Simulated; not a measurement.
# HfTe2: relaxation of cell and atoms with rPW86-PBE

The system is HfTe2.

```xyz
3
Lattice="3.9924 0.0000 0.0000 -1.9962 3.4575 0.0000 0.0000 0.0000 7.0324" Properties=species:S:1:pos:R:3 pbc="T T T"
Hf    0.0000    0.0000    0.0000
Te    1.9962    1.1525    5.2933
Te    0.0000    2.3050    1.7391
```

The cell is a database's computed one.

```yaml
Program: an electronic-structure code
Task: relaxation of cell and atoms
Functional: rPW86-PBE
Potentials_or_basis: built-in PAW
Cutoff: "420 eV (not typed: the program's choice for these potentials)"
k_mesh: 8 × 8 × 4
Occupations: fermi-dirac, width 0.05 eV
Spin: no spin polarisation
```

```json
{"Relaxed volume": "35.08 Å³/atom", "Relaxed cell": "a = 4.081 Å, b = 4.081 Å, c = 7.299 Å, α = 90.00°, β = 90.00°, γ = 120.00°", "Space group after relaxing (to 0.05 Å)": "P-3m1 (No. 164)", "Energy gained by relaxing": "21.3 meV/atom", "Ionic steps": "7", "Pressure after relaxing": "0.0 GPa", "Band gap on the k mesh": "none (metal or under the smearing width)"}
```

Step by step:
```csv
step,energy change (eV),largest force (eV/Å),volume (Å³)
1,0.0000,0.5243,97.07
2,-0.0558,0.0089,100.85
3,-0.0597,0.0745,104.97
4,-0.0616,0.0028,104.56
5,-0.0619,0.0027,104.82
6,-0.0620,0.0020,105.25
7,-0.0639,0.0020,105.25
```

Final structure:
```cif
data_structure
_symmetry_space_group_name_H-M 'P 1'
_symmetry_Int_Tables_number 1
_cell_length_a 4.0805
_cell_length_b 4.0805
_cell_length_c 7.2993
_cell_angle_alpha 90.000
_cell_angle_beta 90.000
_cell_angle_gamma 120.000
_cell_volume 105.25
loop_
_atom_site_label
_atom_site_type_symbol
_atom_site_fract_x
_atom_site_fract_y
_atom_site_fract_z
_atom_site_occupancy
Hf1 Hf 0.00000 0.00000 0.00000 1
Te1 Te 0.66667 0.33333 0.75837 1
Te2 Te 0.33333 0.66667 0.24163 1
```

Levels at points of the mesh, in eV from the Fermi level:
```csv
k point,band 26,band 27,band 28,band 29,band 30,band 31,band 32,band 33
"(0.00, 0.00, 0.00)",-2.19,-0.44,0.11,0.11,0.77,0.77,0.81,3.61
"(0.00, 0.00, -0.50)",-2.17,-2.04,0.02,0.02,0.76,0.76,1.14,3.91
"(0.00, -0.50, 0.00)",-2.50,-2.20,-2.18,-1.30,0.11,2.02,2.03,3.21
"(0.00, -0.50, -0.50)",-2.49,-2.29,-1.42,-1.13,-0.02,2.02,2.03,3.49
```

It took 28 s on 2 threads of Arm Neoverse V1 (shared host), peak memory 0.46 GiB.

Caveat: the plane-wave basis is chosen anew once the cell has moved, so the energies of steps on either side of that aren't comparable; the PAW data sets come from PBE, with cores solved anew for the run's functional, which leaves a small shift of forces and pressure. Spin-orbit coupling is left out, which matters for the levels of Hf, Te.
